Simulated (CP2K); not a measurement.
TiAu under changes of volume

One of the cells (17.228 Å³/atom); the others are scaled copies at fixed shape and fractional positions:

```
Au Ti
1.0
     3.25400    0.00000    0.00000
     0.00000    3.25400    0.00000
     0.00000    0.00000    3.25400
Au Ti
1 1
Direct
  0.00000 0.00000 0.00000
  0.50000 0.50000 0.50000
```

Measurements of this composition are mostly on another form, of space group No. 51.

- Program: CP2K 2026.2
- Functional: r2SCAN
- Potentials or basis: POTENTIAL_UZH Au GTH-SCAN-q11, Ti GTH-SCAN-q12; TZVP-MOLOPT-SCAN-GTH basis
- Density cutoff: 9184 eV
- k mesh: 8 × 8 × 8
- Occupations: fermi-dirac, width 0.0259 eV
- Spin: no spin polarisation

| volume (Å³/atom) | energy over the lowest point (meV/atom) | pressure (GPa) |
| --- | --- | --- |
| 16.194 | ? | ? |
| 16.538 | 12.47 | 6.7 |
| 16.883 | 2.40 | 2.9 |
| 17.228 | 0.00 | -0.5 |
| 17.572 | 4.46 | -3.5 |
| 17.917 | 15.04 | -6.2 |
| 18.261 | 31.08 | -8.6 |

Q: What does the run at 16.194 Å³/atom give?

A: Energy over the lowest point 31.15 meV/atom; pressure 10.9 GPa.

Worked out: A Birch-Murnaghan fit of order 3 (a polynomial in V^(-2/3)) to the other rows has its minimum at 17.17 Å³/atom with B0 = V·E''(V) = 161 GPa and B' = 4.6. It gives 31.06 meV/atom at 16.194 Å³/atom, against the run's 31.15, and -dE/dV = 10.8 GPa, against 10.9.

Energies are extrapolated to zero smearing.

Caveats: with these potentials and basis sets, volumes of gold and of layered tellurides can stand 1.5 % and more from those of plane-wave programs; the basis of atomic orbitals isn't converged, which shifts pressures, moduli and gaps.

Time and hardware: 7 timed runs behind this (r2SCAN single point; inputs of 2 atoms) took 93 s to 2.3 min of wall time each (median 2.2 min), on one thread of Intel Xeon 6975P-C (Granite Rapids). Launch command: `OMP_NUM_THREADS=1 cp2k.psmp -i tiau_eos.inp -o tiau_eos.out`. The hosts were shared, so the times are rough.
